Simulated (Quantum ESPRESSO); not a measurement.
# PrO (P1) in Quantum ESPRESSO: convergence with wavefunction cutoff

Aim: find how far wavefunction cutoff must go before the results for PrO settle, at PBE. This setting moves, with any that are tied to it; all else stays.

Everything below comes from runs of Quantum ESPRESSO 7.5. Logs are shortened: lines on timing, memory, paths and dates and some standing lists are left out, and cuts for length are marked.

## 1. The cell of the first run

The typed cell holds 2 atoms: a = 3.591 Å, b = 3.591 Å, c = 3.591 Å, α = 60.00°, β = 60.00°, γ = 60.00°.

The cell comes from a database or a generator and needn't be the stable form of this composition.

The cell isn't the ideal one: atoms moved at random, drawn with an rms of 0.1 Å.

## 2. With wavefunction cutoff 20 Ry

File pw.in:

```
&CONTROL
  calculation = 'scf'
  prefix = 'pwscf'
  outdir = './tmp'
  pseudo_dir = './pseudo'
  tprnfor = .true.
  tstress = .true.
  disk_io = 'nowf'
/
&SYSTEM
  ibrav = 0
  nat = 2
  ntyp = 2
  ecutwfc = 20
  ecutrho = 300
  nbnd = 19
  occupations = 'smearing'
  smearing = 'mv'
  degauss = 0.00999582
  nspin = 2
  starting_magnetization(1) = 0.1538
  starting_magnetization(2) = 0
/
&ELECTRONS
  conv_thr = 4d-10
  electron_maxstep = 120
  mixing_beta = 0.3
/
ATOMIC_SPECIES
Pr   140.9077 Pr.GGA_PBE-JTH.UPF
O     15.9990 O.GGA_PBE-JTH.UPF
CELL_PARAMETERS angstrom
   0.0000000000    2.5393665511    2.5393665511
   2.5393665511    0.0000000000    2.5393665511
   2.5393665511    2.5393665511    0.0000000000
ATOMIC_POSITIONS crystal
Pr     0.0473000000   -0.0307770000   -0.0303450000
O      0.4694280000    0.4839490000    0.5416720000
K_POINTS automatic
6 6 6 0 0 0
```

Potentials or basis: JTH 2.0 PBE.

Launch:

```console
OMP_NUM_THREADS=1 pw.x -in pw.in > pw.out
```

pw.out:

```text
This program is part of the open-source Quantum ESPRESSO suite
     for quantum simulation of materials; please cite
         "P. Giannozzi et al., J. Phys.:Condens. Matter 21 395502 (2009);
         "P. Giannozzi et al., J. Phys.:Condens. Matter 29 465901 (2017);
         "P. Giannozzi et al., J. Chem. Phys. 152 154105 (2020);
     in publications or presentations arising from this work. More details at

     file Pr.GGA_PBE-JTH.UPF: wavefunction(s)  6S 5P 0P 5D 0D 4F 0F renormalized
     file O.GGA_PBE-JTH.UPF: wavefunction(s)  0S 2P 0P renormalized

     G-vector sticks info
     --------------------
     sticks:   dense  smooth     PW     G-vecs:    dense   smooth      PW
     Sum         955     253     85                19579     2685     537

     Using Slab Decomposition

     bravais-lattice index     =            0
     lattice parameter (alat)  =       6.7864  a.u.
     unit-cell volume          =     221.0053 (a.u.)^3
     number of atoms/cell      =            2
     number of atomic types    =            2
     number of electrons       =        19.00
     number of Kohn-Sham states=           19
     kinetic-energy cutoff     =      20.0000  Ry
     charge density cutoff     =     300.0000  Ry
     scf convergence threshold =      4.0E-10
     mixing beta               =       0.3000
     number of iterations used =            8  plain     mixing
     Exchange-correlation= SLA PW PBX PBC
                           (   1   4   3   4   0   0   0)

     celldm(1)=   6.786397  celldm(2)=   0.000000  celldm(3)=   0.000000
     celldm(4)=   0.000000  celldm(5)=   0.000000  celldm(6)=   0.000000

     crystal axes: (cart. coord. in units of alat)
               a(1) = (   0.000000   0.707107   0.707107 )
               a(2) = (   0.707107   0.000000   0.707107 )
               a(3) = (   0.707107   0.707107   0.000000 )

     reciprocal axes: (cart. coord. in units 2 pi/alat)
               b(1) = ( -0.707107  0.707107  0.707107 )
               b(2) = (  0.707107 -0.707107  0.707107 )
               b(3) = (  0.707107  0.707107 -0.707107 )

[... 32 lines left out ...]
     Starting magnetic structure
     atomic species   magnetization
     Pr              0.154
     O               0.000

     No symmetry found

   Cartesian axes

     site n.     atom                  positions (alat units)
         1        Pr     tau(   1) = (  -0.0432198   0.0119890   0.0116835  )
         2        O      tau(   2) = (   0.7252236   0.7149557   0.6741393  )

     number of k points=   112  Marzari-Vanderbilt smearing, width (Ry)=  0.0100

     Number of k-points >= 100: set verbosity='high' to print them.

     Dense  grid:    19579 G-vectors     FFT dimensions: (  40,  40,  40)

     Smooth grid:     2685 G-vectors     FFT dimensions: (  20,  20,  20)

     Generating pointlists ...
     new r_m :   0.2670 (alat units)  1.8121 (a.u.) for type    1
     new r_m :   0.2670 (alat units)  1.8121 (a.u.) for type    2

     Initial potential from superposition of free atoms

     starting charge      18.9926, renormalised to      19.0000
     Starting wfcs are   40 randomized atomic wfcs

     Self-consistent Calculation

     iteration #  1     ecut=    20.00 Ry     beta= 0.30
     Davidson diagonalization with overlap
     ethr =  1.00E-02,  avg # of iterations =  1.8

     total energy              =    -549.87551566 Ry
     estimated scf accuracy    <       0.24748025 Ry
[... 434 lines left out ...]
     iteration # 45     ecut=    20.00 Ry     beta= 0.30
     Davidson diagonalization with overlap
     ethr =  2.29E-12,  avg # of iterations =  3.7

     Magnetic moment per site  (integrated on atomic sphere of radius R)
     atom   1 (R=0.267)  charge=  8.3558  magn=  2.0023
     atom   2 (R=0.267)  charge=  6.0965  magn= -0.0533

     End of self-consistent calculation

     Number of k-points >= 100: set verbosity='high' to print the bands.

     the Fermi energy is    15.3677 ev

!    total energy              =    -549.98711822 Ry
     total all-electron energy =      -549.987118 Ry
     estimated scf accuracy    <          2.1E-10 Ry
     smearing contrib. (-TS)   =       0.00041253 Ry
     internal energy E=F+TS    =    -549.98753076 Ry

     The total energy is F=E-TS. E is the sum of the following terms:
     one-electron contribution =      -6.31425010 Ry
     hartree contribution      =      20.23612946 Ry
     xc contribution           =     -20.27806270 Ry
     ewald contribution        =    -115.25423051 Ry
     one-center paw contrib.   =    -428.37711692 Ry

     total magnetization       =     2.47 Bohr mag/cell
     absolute magnetization    =     2.59 Bohr mag/cell

     convergence has been achieved in  45 iterations

     Forces acting on atoms (cartesian axes, Ry/au):

     atom    1 type  1   force =     0.04330585   -0.00128305   -0.03035650
     atom    2 type  2   force =    -0.04330585    0.00128305    0.03035650

     Total force =     0.074814     Total SCF correction =     0.000007

     Computing stress (Cartesian axis) and pressure

          total   stress  (Ry/bohr**3)                   (kbar)     P=     -631.34
  -0.00422147   0.00003401   0.00008808         -621.00        5.00       12.96
   0.00003401  -0.00431593  -0.00000579            5.00     -634.90       -0.85
   0.00008808  -0.00000579  -0.00433790           12.96       -0.85     -638.13

=------------------------------------------------------------------------------=
   JOB DONE.
=------------------------------------------------------------------------------=
```

Run time: 3.4 min. Hardware: 1 thread of Arm Neoverse V1, shared host; peak memory 0.25 GiB.

Results:

* Free energy: -7482.9560 eV
* Largest force: 1.360 eV/Å
* Band gap on the k mesh: none (metal or under the smearing width)
* Net moment: 2.47 μB per cell
* Absolute moment: 2.59 μB per cell
* Site moments: Pr +2.00; O -0.05 μB
* Valence electrons inside the program's atomic spheres: Pr 8.36; O 6.10

## 3. With wavefunction cutoff 25 Ry

Edit pw.in of step 2 so:

```diff
@@ -13,3 +13,3 @@
   ntyp = 2
-  ecutwfc = 20
+  ecutwfc = 25
   ecutrho = 300
```

Potentials or basis: JTH 2.0 PBE.

Launch:

```console
OMP_NUM_THREADS=1 pw.x -in pw.in > pw.out
```

Wall time 6.4 min (1 thread of Arm Neoverse V1, shared host); peak memory 0.26 GiB.

Results:

```
Free energy                                           : -7485.7908 eV
Largest force                                         : 1.252 eV/Å
Band gap on the k mesh                                : none (metal or under the smearing width)
Net moment                                            : 2.46 μB per cell
Absolute moment                                       : 2.58 μB per cell
Site moments                                          : Pr +2.00; O -0.05 μB
Valence electrons inside the program's atomic spheres : Pr 8.36; O 6.11
```

## 4. With wavefunction cutoff 30 Ry

Edit pw.in of step 3 so:

```diff
@@ -13,3 +13,3 @@
   ntyp = 2
-  ecutwfc = 25
+  ecutwfc = 30
   ecutrho = 300
```

Launch:

```console
OMP_NUM_THREADS=1 pw.x -in pw.in > pw.out
```

Run time: 5.7 min. Hardware: 1 thread of Arm Neoverse V1, shared host; peak memory 0.27 GiB.

What came out:

```
Free energy                                           : -7486.5466 eV
Largest force                                         : 1.211 eV/Å
Band gap on the k mesh                                : none (metal or under the smearing width)
Net moment                                            : 2.47 μB per cell
Absolute moment                                       : 2.59 μB per cell
Site moments                                          : Pr +2.00; O -0.05 μB
Valence electrons inside the program's atomic spheres : Pr 8.36; O 6.12
```

## 5. With wavefunction cutoff 35 Ry

Edit pw.in of step 4 so:

```diff
@@ -13,3 +13,3 @@
   ntyp = 2
-  ecutwfc = 30
+  ecutwfc = 35
   ecutrho = 300
```

Launch:

```console
OMP_NUM_THREADS=1 pw.x -in pw.in > pw.out
```

It took 6.5 min on 1 thread of Arm Neoverse V1, shared host; peak memory 0.28 GiB.

Results:

```
Free energy                                           : -7486.7259 eV
Largest force                                         : 1.196 eV/Å
Band gap on the k mesh                                : none (metal or under the smearing width)
Net moment                                            : 2.47 μB per cell
Absolute moment                                       : 2.59 μB per cell
Site moments                                          : Pr +2.00; O -0.05 μB
Valence electrons inside the program's atomic spheres : Pr 8.36; O 6.13
```

## 6. With wavefunction cutoff 40 Ry

Edit pw.in of step 5 so:

```diff
@@ -13,4 +13,4 @@
   ntyp = 2
-  ecutwfc = 35
-  ecutrho = 300
+  ecutwfc = 40
+  ecutrho = 320
   nbnd = 19
```

Potentials or basis: JTH 2.0 PBE.

Launch:

```console
OMP_NUM_THREADS=1 pw.x -in pw.in > pw.out
```

Wall time 8.3 min (1 thread of Arm Neoverse V1, shared host); peak memory 0.3 GiB.

The run converged. Its results:

* Free energy: -7486.7518 eV
* Largest force: 1.197 eV/Å
* Band gap on the k mesh: none (metal or under the smearing width)
* Net moment: 2.47 μB per cell
* Absolute moment: 2.59 μB per cell
* Site moments: Pr +2.00; O -0.05 μB
* Valence electrons inside the program's atomic spheres: Pr 8.36; O 6.13

## 7. With wavefunction cutoff 45 Ry

Edit pw.in of step 6 so:

```diff
@@ -13,4 +13,4 @@
   ntyp = 2
-  ecutwfc = 40
-  ecutrho = 320
+  ecutwfc = 45
+  ecutrho = 360
   nbnd = 19
```

Launch:

```console
OMP_NUM_THREADS=1 pw.x -in pw.in > pw.out
```

It took 8.8 min on 1 thread of Arm Neoverse V1, shared host; peak memory 0.36 GiB.

Results (log left out):

```yaml
Free_energy: -7486.7541 eV
Pressure: 0.1 GPa
Largest_force: 1.197 eV/Å
Band_gap_on_the_k_mesh: none (metal or under the smearing width)
Net_moment: 2.47 μB per cell
Absolute_moment: 2.59 μB per cell
Site_moments: Pr +2.00; O -0.05 μB
Valence_electrons_inside_the_program's_atomic_spheres: Pr 8.36; O 6.13
```

## 8. With wavefunction cutoff 50 Ry

Edit pw.in of step 7 so:

```diff
@@ -13,4 +13,4 @@
   ntyp = 2
-  ecutwfc = 45
-  ecutrho = 360
+  ecutwfc = 50
+  ecutrho = 400
   nbnd = 19
```

Launch:

```console
OMP_NUM_THREADS=1 pw.x -in pw.in > pw.out
```

Run time: 9.5 min. Hardware: 1 thread of Arm Neoverse V1, shared host; peak memory 0.41 GiB.

It converged, with:

```
Free energy                                           : -7486.7594 eV
Pressure                                              : 0.0 GPa
Largest force                                         : 1.196 eV/Å
Band gap on the k mesh                                : none (metal or under the smearing width)
Net moment                                            : 2.47 μB per cell
Absolute moment                                       : 2.59 μB per cell
Site moments                                          : Pr +2.00; O -0.05 μB
Valence electrons inside the program's atomic spheres : Pr 8.36; O 6.13
```

## 9. With wavefunction cutoff 60 Ry

Edit pw.in of step 8 so:

```diff
@@ -13,4 +13,4 @@
   ntyp = 2
-  ecutwfc = 50
-  ecutrho = 400
+  ecutwfc = 60
+  ecutrho = 480
   nbnd = 19
```

Potentials or basis: JTH 2.0 PBE.

Launch:

```console
OMP_NUM_THREADS=1 pw.x -in pw.in > pw.out
```

Wall time 12 min (1 thread of Arm Neoverse V1, shared host).

The calculation hadn't finished when its time ran out.

## 10. Result

```csv
wavefunction cutoff,"energy less the tightest run, at zero smearing (meV/atom)",largest force (eV/Å),absolute moment (μB),SCF cycles,CPU time (s),peak memory (GiB)
20 Ry,1901.72,1.360,2.59,45,200,0.25
25 Ry,484.30,1.252,2.58,59,390,0.26
30 Ry,106.38,1.211,2.59,50,340,0.27
35 Ry,16.77,1.196,2.59,57,390,0.28
40 Ry,3.81,1.197,2.59,51,500,0.3
45 Ry,2.65,1.197,2.59,50,530,0.36
50 Ry,0.00,1.196,2.59,57,570,0.41
60 Ry,timed out after 700 s,-,-,-,-,-
```

Against the tightest run, the largest force stays within 0.005 eV/Å from 35 Ry on; the absolute moment stays within 0.02 μB from 20 Ry on. Not settled before the last step: the energy (to 1 meV/atom). The tightest run that finished is the yardstick and may itself not be fully converged.

Caveats: the magnetic or orbital state may not be the lowest; spin-orbit coupling is left out, which moves the levels of the heavy elements; without U or exact exchange the f levels are misplaced, which can close gaps and shift moments and volumes.
